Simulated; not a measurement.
Mg₃Si₂H₄O₉: Quadrupolar parameters

The cell is an entry of the Crystallography Open Database (COD), its atoms then relaxed with PBE in this cell.

```
Mg Si H O
1.0
     5.32600    0.00000    0.00000
    -2.66300    4.61245    0.00000
     0.00000    0.00000    7.28800
Mg Si H O
3 2 4 9
Direct
  0.33133 0.00000 0.46005
  0.00000 0.33133 0.46005
  0.66867 0.66867 0.46005
  0.33333 0.66667 0.07553
  0.66667 0.33333 0.07553
  0.65036 0.00000 0.72629
  0.00000 0.65036 0.72629
  0.34964 0.34964 0.72629
  0.00000 0.00000 0.17320
  0.33333 0.66667 0.29553
  0.66667 0.33333 0.29553
  0.51578 0.00000 0.99032
  0.00000 0.51578 0.99032
  0.48422 0.48422 0.99032
  0.66488 0.00000 0.59377
  0.00000 0.66488 0.59377
  0.33512 0.33512 0.59377
  0.00000 0.00000 0.30556
```

Sites (sets of like atoms) are named by element and the number of their first atom in this list.

Method: Kohn–Sham DFT, PBE, plane waves and PAW, scalar-relativistic, 420 eV cutoff, Γ-centred 5×5×3 k-points, Fermi–Dirac smearing 0.02 eV.

C_Q = eQV_zz/h, which is 24.18 MHz for Q = 1 b and V_zz = 10²¹ V/m²; η = (V_xx − V_yy)/V_zz. Directions are in the Cartesian axes of the cell vectors above, for the atom listed; none is given where the gradient is under 0.02 or η is above 0.95.

Q: Which values are expected at the nuclei?

A: 

```csv
site,first atom,first shell,V_zz (10²¹ V/m²),η,"direction of V_zz (x, y, z)"
Mg,1,6 O at 2.02–2.15 Å,0.67,0.77,-0.32 0.00 0.95
Si,4,4 O at 1.60–1.66 Å,-2.07,0.00,0.00 0.00 1.00
H6,6,1 O at 0.97 Å; also 1 O at 2.05 Å,4.23,0.01,-0.07 0.00 1.00
H9,9,1 O at 0.96 Å,4.56,0.00,0.00 0.00 1.00
O10,10,"1 Si at 1.60 Å, 3 Mg at 2.15 Å",5.28,0.00,0.00 0.00 1.00
O12,12,"2 Si at 1.66 Å, angle 136°; also 1 H at 2.05 Å",9.23,0.30,0.00 1.00 0.00
O15,15,"1 H at 0.97 Å, 3 Mg at 2.02–2.03 Å",12.64,0.00,-0.07 0.00 1.00
O18,18,"1 H at 0.96 Å, 3 Mg at 2.09 Å",13.92,0.00,0.00 0.00 1.00
```

An axis of threefold or higher order runs through Si, H9, O10 and O18, so V_zz lies along it and η is zero. At H6 V_zz points along its bond to O (within 1°). At O12 V_zz runs parallel to the line that joins its two neighbours (within 1°). At O15 V_zz points along its shortest bond, to H (within 1°).

The entry's hydrogen positions were far off; the other atoms hardly move on relaxation.

The relaxation (8 steps) took 82 s of wall time (82 s of CPU time) and 0.58 GiB at its peak, on 1 thread of Intel Xeon Platinum 8488C (Sapphire Rapids) (x86_64; 64 cores open to the job, memory cap 2.5 GiB, no GPU), a shared host with a load of 0.8 a core.
